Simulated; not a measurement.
A 4-atom cell of ZnSe started from a crystallographic database at its r2SCAN geometry, run in a plane-wave code at 2 levels of theory. (Simulation; spin polarisation is off.)

The r2SCAN input:
```yaml
crystal:
  lattice:
    - [3.999775659, 0.0, 0.0]
    - [-1.9998878295, 3.4639073302, 0.0]
    - [0.0, 0.0, 6.5694578786]
  atoms:
    - { symbol: Zn, position: [0.3333333333, 0.6666666667, 0.0054687029] }
    - { symbol: Zn, position: [0.6666666667, 0.3333333333, 0.5054687029] }
    - { symbol: Se, position: [0.3333333333, 0.6666666667, 0.3795312971] }
    - { symbol: Se, position: [0.6666666667, 0.3333333333, 0.8795312971] }
kpoints:
  mp_grid: { grid: [12, 12, 4] }
  band_path:
    path:
      - [0.0, 0.0, 0.0]
      - [0.5, 0.0, 0.0]
      - [0.3333333333, 0.3333333333, 0.0]
      - [0.0, 0.0, 0.5]
      - [0.5, 0.0, 0.5]
      - [0.3333333333, 0.3333333333, 0.5]
    npoints: 1
hamiltonian:
  xc: r2scan
scf:
  occupations: { method: fixed }
  n_extra_bands: 5
output:
  forces: true
  stress: true
  eigenvalues: true
  write_density: true
  write_potential: true
  elf: true
  volumetric_format: npy
```

Main results, then, where recorded, the levels near the gap in eV from the Fermi energy (columns number the bands from 0), one row a point of the path (Γ, M, K, A, L, H):
```
Crystal: 4 atoms, lattice volume = 91.019 Å³
Symmetry: 12 space group operations
Space group: P63mc (ITA 186)
```
```
Basis set: ecut = 500 eV, 2309 PW (Γ)
k-points: 57 of 576 (time reversal used)
SCF 1 converged in 8 iterations: F = -17610.981363 eV  dr2 = 2.23e-8
Free energy (F): -17610.981363 eV
Fermi energy:    6.495093 eV
--- Stress (GPa, compression-positive) ---
       -0.009255       0.000000       0.000000
        0.000000      -0.009255       0.000000
        0.000000       0.000000       0.024422
  P = ⅓ Tr σ = 0.0020 GPa (0.020 kbar)
```
```tsv
band_24	band_25	band_26	band_27	band_28	band_29	band_30
-0.914	-0.091	0.000	0.000	1.920	2.854	6.199
-3.300	-2.241	-1.727	-0.904	3.491	4.079	5.150
-3.813	-2.364	-2.364	-2.145	4.198	5.972	5.972
-0.483	-0.483	-0.483	-0.483	3.346	3.346	6.711
-1.684	-1.684	-1.634	-1.634	3.343	3.343	5.126
-3.072	-3.072	-1.374	-1.374	4.264	4.264	6.359
```

r2SCAN gives a direct gap of 1.92 eV at Γ.

Q: In the first input these blocks are replaced (the band path and keys that only write files left aside):
```yaml
crystal:
  host: atoms
kpoints:
  mp_grid: { grid: [6, 6, 4] }
hamiltonian:
  xc:
    exchange: pbe
    correlation: pbe
    exx: { coeff: inverse_dielectric }
```
What comes out?

A:
```
ε∞ on k-mesh 6×6×4 of a primitive cell: xx 7.0499, yy 7.0499, zz 7.1977; 3/Tr ε∞, of that cell with its empty space = 0.1408617361973557
Basis set: ecut = 420 eV, 1785 PW (Γ)
k-points: 21 of 144 (time reversal used)
SCF 1 stopped early in 3 iterations: F = -17579.029942 eV  dr2 = 1.10e-5
SCF 2 stopped early in 7 iterations: F = -17580.844877 eV  dr2 = 1.34e-7
hybrid outer 1: dexx = +6.455e-3 eV, tail = 1.94e-5 eV
SCF 3 converged in 5 iterations: F = -17580.844787 eV  dr2 = 2.36e-10
hybrid outer 2: dexx = +2.166e-7 eV, tail = 3.97e-9 eV, Δε = 9.82e-4 eV, ΔF = 7.28e-5 eV/Å
Free energy (F): -17580.844785 eV
Fermi energy:    6.258593 eV
--- Stress (GPa, compression-positive) ---
        1.507618       0.000000       0.000000
        0.000000       1.507618       0.000000
        0.000000       0.000000       1.465365
  P = ⅓ Tr σ = 1.4935 GPa (14.935 kbar)
```
```tsv
band_24	band_25	band_26	band_27	band_28	band_29	band_30
-0.942	-0.088	0.000	0.000	2.297	3.320	6.724
-3.407	-2.292	-1.792	-0.931	4.019	4.585	5.712
-3.923	-2.451	-2.451	-2.234	4.745	6.596	6.596
-0.500	-0.500	-0.500	-0.500	3.810	3.810	7.239
-1.729	-1.729	-1.678	-1.678	3.852	3.852	5.639
-3.182	-3.182	-1.400	-1.400	4.769	4.769	6.930
```
With DDH-PBE0 the gap is 2.30 eV and direct, at Γ. The mean pressure is +1.5 GPa (compression positive), so DDH-PBE0 would enlarge the cell's volume. (The program warns that its thresholds are loose for a hybrid's stress.)

Small level splittings and stresses of the hybrids carry the error of their coarser meshes.

Totals of different functionals can't be compared.

The runs are scalar-relativistic, without spin-orbit coupling.

The meshes of the hybrids are coarse, so their gaps aren't converged to the digits shown.

Cost: 6 timed runs behind this (inputs of 4 atoms) needed 25 s to 9.5 min of wall time each (median 52 s), on 2 threads of Arm Neoverse N1. For example: PBE relaxation, 25 s; PBE band structure, 27 s; r2SCAN single point, 46 s; r2SCAN relaxation, 57 s. Launch command: `dft run input.yaml --threads 2 --pin off --max-ram 2211MiB --backend cpu --events-out ev --progress --plain --runs-dir out`. The times give a sense of scale, and aren't a controlled comparison. The machines were shared, so the times are rough. The program was a development build.
